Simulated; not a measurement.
Input and command of a calculation (plane waves; scalar-relativistic PAW potentials unless the input names others):

```yaml
crystal:
  lattice:
    - [-1.5930190273, 1.5930190273, 1.7257706129]
    - [1.5930190273, -1.5930190273, 1.7257706129]
    - [1.5930190273, 1.5930190273, -1.7257706129]
  atoms:
    - { symbol: Ta, position: [0.0, 0.0, 0.0] }
basis:
  ecutwfc: 420
kpoints:
  mp_grid: { grid: [26, 26, 26] }
hamiltonian:
  xc: pbe
scf:
  occupations: { method: gaussian, width: 0.15 }
  mixing: { algorithm: anderson, beta: 0.001, ndim: 1 }
  max_iter: 50
output:
  forces: true
  eigenvalues: true
  stress: true
```

```bash
dft run input.yaml --threads 2 --pin off --max-ram 5120MiB --backend cpu --events-out ev --progress --plain --runs-dir out
```

Abridged log:
```
Pseudopotentials: kind: paw
Pseudopotential: Ta, paw, valence charge 13, recommended cutoff 420 eV (normal)
Functional definition: PBE
Crystal: 1 atom, lattice volume = 17.518 Å³
Basis set: ecut = 420 eV, 337 PW (Γ), exchange–correlation on 40×40×40 points (8 copies of the dense FFT grid, shifted against one another)
Bands: 11, of which v1, the nominal top of the filled ones, is band 7 counted from 1 (6 counted from 0)
Symmetry: 16 space group operations
Space group: I4/mmm (ITA 139), of the structure as read, at distance tolerance 2.6e-5 Å
k-points: 1330 of 17576
Initial density: superposition of atomic densities (neutral atoms: chi_scale 0, normalization atom), corrected by the library's trained network
Initial wavefunctions: pseudopotential atomic-orbital guess
Functional: x = pbe(κ = 0.804, μ = 0.21951497), c = pbe(β = 0.06672455)
SCF iter   1: F=—  HF=-9932.209539 eV  |F-HF|=—  |Δ(HF+E_count)|=         —  Δρ=2.35e-3  dr2=3.22e-4  ethr=1.77e-3  ⟨swp⟩=5.1  Hψ=80070  notcnv=0
SCF iter   2: F=—  HF=-9932.209270 eV  |F-HF|=—  |Δ(HF+E_count)|=   2.69e-4  Δρ=2.26e-3  dr2=3.07e-4  ethr=2.48e-6  ⟨swp⟩=2.3  Hψ=31853  notcnv=0
SCF iter   3: F=—  HF=-9932.209270 eV  |F-HF|=—  |Δ(HF+E_count)|=   3.81e-7  Δρ=2.26e-3  dr2=3.05e-4  ethr=2.36e-6  ⟨swp⟩=1.0  Hψ=14350  notcnv=0
SCF iter   4: F=—  HF=-9932.209270 eV  |F-HF|=—  |Δ(HF+E_count)|=   1.30e-7  Δρ=2.26e-3  dr2=3.04e-4  ethr=2.34e-6  ⟨swp⟩=1.0  Hψ=14350  notcnv=0
SCF iter   5: F=—  HF=-9932.209270 eV  |F-HF|=—  |Δ(HF+E_count)|=   7.42e-8  Δρ=2.25e-3  dr2=3.03e-4  ethr=2.34e-6  ⟨swp⟩=1.0  Hψ=14350  notcnv=0
SCF iter   6: F=—  HF=-9932.209270 eV  |F-HF|=—  |Δ(HF+E_count)|=   5.50e-8  Δρ=2.25e-3  dr2=3.03e-4  ethr=2.33e-6  ⟨swp⟩=1.0  Hψ=14350  notcnv=0
SCF iter   7: F=—  HF=-9932.209271 eV  |F-HF|=—  |Δ(HF+E_count)|=   1.94e-8  Δρ=2.25e-3  dr2=3.02e-4  ethr=2.33e-6  ⟨swp⟩=1.0  Hψ=14350  notcnv=0
SCF iter   8: F=—  HF=-9932.209271 eV  |F-HF|=—  |Δ(HF+E_count)|=   3.15e-8  Δρ=2.25e-3  dr2=3.01e-4  ethr=2.32e-6  ⟨swp⟩=1.0  Hψ=14350  notcnv=0
   ...
SCF iter  28: F=—  HF=-9932.209274 eV  |F-HF|=—  |Δ(HF+E_count)|=   5.54e-8  Δρ=2.20e-3  dr2=2.85e-4  ethr=2.20e-6  ⟨swp⟩=1.0  Hψ=14350  notcnv=0
SCF iter  29: F=—  HF=-9932.209274 eV  |F-HF|=—  |Δ(HF+E_count)|=   6.35e-8  Δρ=2.19e-3  dr2=2.85e-4  ethr=2.20e-6  ⟨swp⟩=1.0  Hψ=14350  notcnv=0
SCF iter  30: F=—  HF=-9932.209274 eV  |F-HF|=—  |Δ(HF+E_count)|=   3.62e-9  Δρ=2.19e-3  dr2=2.84e-4  ethr=2.19e-6  ⟨swp⟩=1.0  Hψ=14350  notcnv=0
SCF iter  31: F=—  HF=-9932.209277 eV  |F-HF|=—  |Δ(HF+E_count)|=   2.77e-6  Δρ=2.19e-3  dr2=2.83e-4  ethr=2.18e-6  ⟨swp⟩=1.4  Hψ=37486  notcnv=0
Mixer restart at iter 31: flushing history
iteration 31: the SCF's residuals had fallen too slowly under its mixing. It goes on by minimising its free energy, and can end on another state than longer mixing would; under `scf.algorithm: density_mixing` no SCF does so, but by `scf.convergence.dm_fallback`
SCF iter  32: F=—  HF=-9932.209426 eV  |F-HF|=—  |Δ(HF+E_count)|=   1.50e-4  Δρ=3.19e-4  dr2=1.95e-5  ethr=2.18e-6  ⟨swp⟩=2.6  Hψ=121795  notcnv=0
SCF iter  33: F=—  HF=-9932.209416 eV  |F-HF|=—  |Δ(HF+E_count)|=   9.87e-6  Δρ=2.38e-5  dr2=3.59e-8  ethr=7.69e-10  ⟨swp⟩=4.8  Hψ=78082  notcnv=0
SCF iter  34: F=-9932.209416 eV  HF=-9932.209416 eV  |F-HF|=6.73e-11  |Δ(HF+E_count)|=   3.41e-9  Δρ=1.26e-6  dr2=1.30e-10  ethr=2.76e-10  ⟨swp⟩=2.0  Hψ=48550  notcnv=0
SCF iter  35: F=-9932.209416 eV  HF=-9932.209416 eV  |F-HF|=6.00e-11  |Δ(HF+E_count)|=  7.28e-12  Δρ=1.26e-6  dr2=1.31e-10  ethr=1.00e-12  ⟨swp⟩=1.0  Hψ=52037  notcnv=0
SCF 1 converged in 35 iterations: F = -9932.209416 eV  dr2 = 1.31e-10
SCF converged after 35 iterations
Free energy (F): -9932.209416 eV
Harris-Foulkes:  -9932.209416 eV  (|F-HF|=6.00e-11)
Internal energy: -9932.195065 eV  (E = F + TS)
E sigma→0 (E₀):  -9932.202241 eV
Entropy (-TS):   -0.014351 eV (-14.351 meV/atom)
Fermi energy:    19.266469 eV
--- Forces (eV/Å), atoms counted from 1 ---
  atom   1  Ta     0.00000000     0.00000000     0.00000000
--- Stress (GPa, compression-positive) ---
       12.709008       0.000000       0.000000
        0.000000      12.709008       0.000000
        0.000000       0.000000       3.579353
  P = ⅓ Tr σ = 9.6658 GPa (96.658 kbar)
```

One setting here is unusual or wrong in general: mixing far too weak (scf.mixing: not typed → {"algorithm": "anderson", "beta": 0.001, "ndim": 1}). For this cell it did little harm to the result: the run converged in 35 SCF iterations (reference: 6) with an energy at zero smearing within 0.01 meV/atom of the reference's, pressure 9.67 GPa, largest force 0.000 eV/Å, no gap on the mesh. A reference run from the same start on usual settings converged with pressure 9.67 GPa, largest force 0.000 eV/Å, no gap on the mesh.

It took 68 s on 2 threads of Intel(R) Xeon(R) Processor @ 2.50GHz (Skylake/Cascade Lake) (shared host), peak memory 0.9 GiB.